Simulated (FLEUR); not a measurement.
# TaSe2 (P-3m1) in FLEUR: single point with PBEsol

Aim: the single point of TaSe2 with PBEsol.

Everything below comes from runs of FLEUR MaX-R8.1 (later development tree). Logs are shortened: lines on timing, memory, paths and dates and some standing lists are left out, and cuts for length are marked.

## Step 1: The crystal as given

Symmetry: P-3m1, No. 164, trigonal system. The conventional cell has a = 3.510 Å, b = 3.510 Å, c = 6.600 Å, α = 90.00°, β = 90.00°, γ = 120.00°. Ta (site symmetry -3m) has 6 Se at 2.60 Å as nearest neighbours. Around Se (site symmetry 3m) lie 3 Ta at 2.60 Å.

The cell is a database's computed one.

## Step 2: Single point, PBEsol

Contents of inp.xml:

```xml
<?xml version="1.0" encoding="UTF-8" standalone="no"?>
<fleurInput fleurInputVersion="0.39">
   <comment>
      TaSe2                                                                                               
   </comment>
   <calculationSetup>
      <cutoffs Kmax="4.97" Gmax="15.4" GmaxXC="15.4" numbands="0"/>
      <scfLoop itmax="60" minDistance="0.00001" maxIterBroyd="15" imix="Anderson" alpha="0.05" precondParam="0.0" spinf="2.0" sdNocoIR="T"/>
      <coreElectrons ctail="T" frcor="F" kcrel="0" coretail_lmax="0"/>
      <xcFunctional name="PBEs" relativisticCorrections="F"/>
      <magnetism jspins="1"/>
      <soc l_soc="F" theta="0.0" phi="0.0" spav="F"/>
      <expertModes spex="0" secvar="F"/>
      <geometryOptimization l_f="F" forcealpha="1.0" forcemix="BFGS" epsdisp="0.00001" epsforce="0.00001"/>
      <ldaU l_linMix="F" mixParam="0.05" spinf="1.0"/>
   </calculationSetup>
   <cell>
      <bzIntegration valenceElectrons="59.0" mode="hist" fermiSmearingEnergy="0.00183747">
         <kPointListSelection listName="default-1"/>
         <!-- k-points included here -->
         <xi:include xmlns:xi="http://www.w3.org/2001/XInclude" href="kpts.xml"> </xi:include>
      </bzIntegration>
      <!-- symmetry operations included here -->
      <xi:include xmlns:xi="http://www.w3.org/2001/XInclude" href="sym.xml"> </xi:include>
      <bulkLattice scale="1.0">
         <bravaisMatrix>
            <row-1>    6.6326508514281111     0.0000000000000000     0.0000000000000000</row-1>
            <row-2>   -3.3163254258085417     5.7440441317789874     0.0000000000000000</row-2>
            <row-3>    0.0000000000000000     0.0000000000000000    12.4714343587251157</row-3>
         </bravaisMatrix>
      </bulkLattice>
   </cell>
   <atomSpecies>
      <species name="Tantalum (Ta)" element="Ta" atomicNumber="73">
         <mtSphere radius="2.44" gridPoints="829" logIncrement="0.016"/>
         <atomicCutoffs lmax="10" lnonsphr="10"/>
         <electronConfig flipSpins="F">
            <coreConfig>(1s1/2) (2s1/2) (2p1/2) (2p3/2) (3s1/2) (3p1/2) (3p3/2) (4s1/2) (3d3/2) (3d5/2) (4p1/2) (4p3/2) (4d3/2) (4d5/2)</coreConfig>
            <valenceConfig>(5s1/2) (5p1/2) (5p3/2) (6s1/2) (4f5/2) (4f7/2) (5d3/2) (5d5/2)</valenceConfig>
            <stateOccupation state="(5d3/2)" spinUp="0.600000" spinDown="0.600000"/>
            <stateOccupation state="(5d5/2)" spinUp="0.900000" spinDown="0.900000"/>
         </electronConfig>
         <energyParameters s="6" p="6" d="5" f="4"/>
         <lo type="SCLO" l="0" n="5" eDeriv="0"/>
         <lo type="SCLO" l="1" n="5" eDeriv="0"/>
         <lo type="SCLO" l="2" n="5" eDeriv="2"/>
         <lo type="SCLO" l="3" n="4" eDeriv="2"/>
      </species>
      <species name="Selenium (Se)" element="Se" atomicNumber="34">
         <mtSphere radius="1.97" gridPoints="675" logIncrement="0.018"/>
         <atomicCutoffs lmax="8" lnonsphr="8"/>
         <electronConfig flipSpins="F">
            <coreConfig>(1s1/2) (2s1/2) (2p1/2) (2p3/2) (3s1/2) (3p1/2) (3p3/2)</coreConfig>
            <valenceConfig>(3d3/2) (3d5/2) (4s1/2) (4p1/2) (4p3/2)</valenceConfig>
            <stateOccupation state="(4p1/2)" spinUp="0.666667" spinDown="0.666667"/>
            <stateOccupation state="(4p3/2)" spinUp="1.333333" spinDown="1.333333"/>
         </electronConfig>
         <energyParameters s="4" p="4" d="4" f="4"/>
         <lo type="SCLO" l="2" n="3" eDeriv="0"/>
         <lo type="SCLO" l="0" n="4" eDeriv="2"/>
         <lo type="SCLO" l="1" n="4" eDeriv="2"/>
         <lo type="SCLO" l="3" n="4" eDeriv="2"/>
      </species>
   </atomSpecies>
   <atomGroups>
      <atomGroup species="Tantalum (Ta)">
         <relPos label="                   1">.0000000000 .0000000000 .0000000000</relPos>
         <force calculate="T" relaxXYZ="TTT"/>
      </atomGroup>
      <atomGroup species="Selenium (Se)">
         <relPos label="                   2">1.000/3.000 -1.000/3.000 .2466072700</relPos>
         <relPos label="                   3">-1.000/3.000 1.000/3.000 -.2466072700</relPos>
         <force calculate="T" relaxXYZ="TTT"/>
      </atomGroup>
   </atomGroups>
   <output dos="F" band="F" slice="F">
      <checks vchk="F" cdinf="F"/>
      <bandDOS minEnergy="-.5*Htr" maxEnergy="0.5*Htr" sigma="0.015" storeEVData="T"/>
      <vacuumDOS vacdos="F" integ="F" star="F" nstars="0" locx1="0.0" locy1="0.0" locx2="0.0" locy2="0.0" nstm="0" tworkf="0.0"/>
      <unfoldingBand unfoldBand="F" supercellX="1" supercellY="1" supercellZ="1"/>
      <plotting iplot="0" polar="F">
         <plot TwoD="T" vec1="  1.0  0.0  0.0" vec2="  0.0  1.0  0.0" vec3="  0.0  0.0  1.0" zero="  0.0  0.0  0.0" file="plot"/>
      </plotting>
      <chargeDensitySlicing numkpt="0" minEigenval="0.0" maxEigenval="0.0" nnne="0" pallst="F"/>
      <specialOutput eonly="F"/>
      <moessbauerParams electricFieldGradient="T" isomerShift="T" coreHyperfine="T" valenceHyperfine="T"/>
      <magneticCircularDichroism mcd="F" energyLo="-10.0" energyUp="0.0"/>
   </output>
  <!-- We include the file relax.xml here to enable relaxations (see documentation) -->
  <xi:include xmlns:xi="http://www.w3.org/2001/XInclude" href="relax.xml"> <xi:fallback/> </xi:include>
</fleurInput>
```

Contents of crystal.txt:

```
TaSe2
&input cartesian=F /
3.5098476785  0.0000000000  0.0000000000
-1.7549238393  3.0396172530  0.0000000000
0.0000000000  0.0000000000  6.5995988500
1.8897261246
1.0 1.0 1.0

3
73 0.0000000000  0.0000000000  0.0000000000
34 0.3333333333  0.6666666667  0.2466072700
34 0.6666666667  0.3333333333  0.7533927300

&kpt div1=9 div2=9 div3=4 gamma=T /
```

Potentials or basis: all-electron, FLAPW.

On the command line:

```
$ inpgen -f crystal.txt -profile fastHighL
$ # inp.xml edited to the form shown
$ mpirun -n 4 fleur_MPI -pe_per_kpt 1
```

What it wrote:

```text
Welcome to FLEUR        (www.flapw.de)
      MaX-Release 8.1          (www.max-centre.eu)

 ========== k-point set info ==========
 Selected k-point list: default-1
 k-point list type: mesh
 9 x 9 x 4
 Number of k points: 43

 ------------Calculation Setup---------------------------
 Number of MPI-tasks      :            4
 Number of PE/node        :            4
 Number of OMP-threads    :            1
 Using exactly            1  PE per kpt
 k-points in parallel     :            4
 pe's per k-point         :            1
 No of k-point loops      :           10
 Info/Warning             : your k-point parallelism is not fully load-balanced
 Using exactly            1  PE per kpt
 Using exactly            1  PE per kpt
 Using exactly            1  PE per kpt
 Eigenvalue solver        :       lapack
 Number of basis functions:         1079
 Approximate size of matrices (H+S) per k-point:         0.017 GB
 --------------------------------------------------------
 Iteration:     1   Distance:       7.79288428 me/bohr^3
 Iteration:     2   Distance:       7.05453874 me/bohr^3
 Iteration:     3   Distance:       3.68418203 me/bohr^3
 Iteration:     4   Distance:       1.84603455 me/bohr^3
 Iteration:     5   Distance:       1.31287989 me/bohr^3
 Iteration:     6   Distance:       1.27705802 me/bohr^3
 Iteration:     7   Distance:       0.23093089 me/bohr^3
 Iteration:     8   Distance:       0.21176718 me/bohr^3
 Iteration:     9   Distance:       0.06983231 me/bohr^3
 Iteration:    10   Distance:       0.05427082 me/bohr^3
 Iteration:    11   Distance:       0.00803144 me/bohr^3
 Iteration:    12   Distance:       0.00596682 me/bohr^3
 Iteration:    13   Distance:       0.00157166 me/bohr^3
 Iteration:    14   Distance:       0.00036879 me/bohr^3
 Iteration:    15   Distance:       0.00021750 me/bohr^3
 Iteration:    16   Distance:       0.00017903 me/bohr^3
 Iteration:    17   Distance:       0.00010233 me/bohr^3
 Iteration:    18   Distance:       0.00005459 me/bohr^3
 Iteration:    19   Distance:       0.00001527 me/bohr^3
 Iteration:    20   Distance:       0.00001428 me/bohr^3
 Iteration:    21   Distance:       0.00000403 me/bohr^3

 ********************************************************************
 Run finished successfully
 Stop message:
   all done
 ********************************************************************
```

Run time: 79 s. Hardware: 4 MPI ranks of Intel Xeon 6975P-C (Granite Rapids), shared host.

What came out:

| Item | Value |
| --- | --- |
| Free energy | -557255.0067 eV |
| Band gap on the k mesh | none (metal or under the smearing width) |
| Valence electrons inside the program's atomic spheres | Ta 24.53; Se 13.15 (radii Ta 2.44, Se 1.97 bohr) |

Levels at points of the mesh, in eV from the Fermi level:
```
           k point  band 27  band 28  band 29  band 30  band 31  band 32  band 33  band 34
(0.00, 0.00, 0.00)    -1.28    -0.10    -0.10    -0.06     0.15     0.15     3.90     3.90
(0.00, 0.00, 0.50)    -3.18    -0.19    -0.19     0.14     0.14     0.70     4.13     4.13
```

Core levels (eV from the Fermi level):
```csv
atom,levels
1 Ta,"1s1/2 -67250.9, 2s1/2 -11543.9, 2p1/2 -11032.2, 2p3/2 -9762.6, 3s1/2 -2641.1, 3p1/2 -2413.9, 3p3/2 -2140.6, 4s1/2 -535.0, 3d3/2 -1756.9, 3d5/2 -1697.4, 4p1/2 -441.3, 4p3/2 -378.3, 4d3/2 -224.5, 4d5/2 -212.9"
2 Se,"1s1/2 -12485.8, 2s1/2 -1599.8, 2p1/2 -1435.0, 2p3/2 -1393.3, 3s1/2 -207.7, 3p1/2 -151.3, 3p3/2 -145.4"
3 Se,"1s1/2 -12485.8, 2s1/2 -1599.8, 2p1/2 -1435.0, 2p3/2 -1393.3, 3s1/2 -207.7, 3p1/2 -151.3, 3p3/2 -145.4"
```

 The run has no spin-orbit coupling, so splittings on Ta are missing.
